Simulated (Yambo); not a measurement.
Here is a Yambo 5.3.0 calculation.

The input optics4.in:

```
optics
chi
Chimod= "IP"
% BndsRnXd
 1 | 39 |
%
% LongDrXd
 1 | 1 | 1 |
%
% QpntsRXd
 1 | 1 |
%
% EnRngeXd
 0 | 30 | eV
%
% DmRngeXd
 0.1 | 0.1 | eV
%
ETStpsXd= 300
```

File scf.in:

```
&CONTROL
  calculation = 'scf'
  prefix = 'pwscf'
  outdir = './tmp'
  pseudo_dir = './pseudo'
/
&SYSTEM
  ibrav = 0
  nat = 2
  ntyp = 2
  ecutwfc = 106
  nbnd = 21
  occupations = 'smearing'
  smearing = 'fd'
  degauss = 0.00367493
  force_symmorphic = .true.
/
&ELECTRONS
  conv_thr = 4d-10
  electron_maxstep = 120
  mixing_beta = 0.5
/
ATOMIC_SPECIES
Se    78.9710 Se.upf
Be     9.0122 Be.upf
CELL_PARAMETERS angstrom
   0.0000000000    2.5350000000    2.5350000000
   2.5350000000    0.0000000000    2.5350000000
   2.5350000000    2.5350000000    0.0000000000
ATOMIC_POSITIONS crystal
Se     0.7500000000    0.7500000000    0.7500000000
Be     0.0000000000    0.0000000000    0.0000000000
K_POINTS automatic
10 10 10 0 0 0
```

The input nscf.in:

```
&CONTROL
  calculation = 'nscf'
  prefix = 'pwscf'
  outdir = './tmp'
  pseudo_dir = './pseudo'
/
&SYSTEM
  ibrav = 0
  nat = 2
  ntyp = 2
  ecutwfc = 106
  nbnd = 164
  occupations = 'fixed'
  force_symmorphic = .true.
/
&ELECTRONS
  conv_thr = 1d-08
  diago_full_acc = .true.
  diago_thr_init = 1d-06
/
ATOMIC_SPECIES
Se    78.9710 Se.upf
Be     9.0122 Be.upf
CELL_PARAMETERS angstrom
   0.0000000000    2.5350000000    2.5350000000
   2.5350000000    0.0000000000    2.5350000000
   2.5350000000    2.5350000000    0.0000000000
ATOMIC_POSITIONS crystal
Se     0.7500000000    0.7500000000    0.7500000000
Be     0.0000000000    0.0000000000    0.0000000000
K_POINTS automatic
6 6 6 0 0 0
```

Potentials or basis: PseudoDojo 0.4 SR PBEsol stringent.

Run with:

```sh
$ OMP_NUM_THREADS=1 pw.x -in scf.in > scf.out
$ OMP_NUM_THREADS=1 pw.x -in nscf.in > nscf.out
$ cd tmp/pwscf.save; p2y; mv SAVE ../..; cd ../..
$ OMP_NUM_THREADS=1 yambo
$ OMP_NUM_THREADS=1 yambo -F optics4.in -J optics4 -C optics4_out
```

Question: What does it give for the electronic dielectric constant along the field?

Answer: 6.95.

Question: Predict the band gap on the k mesh, mean-field level.

Answer: 2.39 eV, indirect (least direct gap 4.55 eV).

Dielectric function (along the field direction of the input):
```tsv
energy (eV)	real part	imaginary part
0.30	6.96	0.09
1.30	7.20	0.10
2.31	7.86	0.14
3.31	9.29	0.25
4.41	14.45	1.50
5.42	13.26	16.70
6.42	-15.17	13.09
7.53	-2.51	2.99
8.53	-2.34	5.45
9.53	-6.20	5.14
10.64	-3.22	1.78
11.64	-1.43	1.26
12.64	-1.26	1.72
13.75	-0.95	0.61
14.75	-1.01	0.92
15.75	-0.84	0.45
16.86	-0.15	0.48
17.86	-0.41	0.89
18.86	-0.10	0.40
19.97	0.25	0.29
```

Caveat: spectra need much finer meshes, so this one isn't converged; independent-particle spectra lack excitons. A k mesh can miss the band edges.

Run time: the Yambo run behind this (2 atoms in its input) took 2.1 s of wall time on one thread of Intel Xeon 6975P-C (Granite Rapids). The host was shared with other jobs, which can slow a run. The ground-state run before it isn't counted.
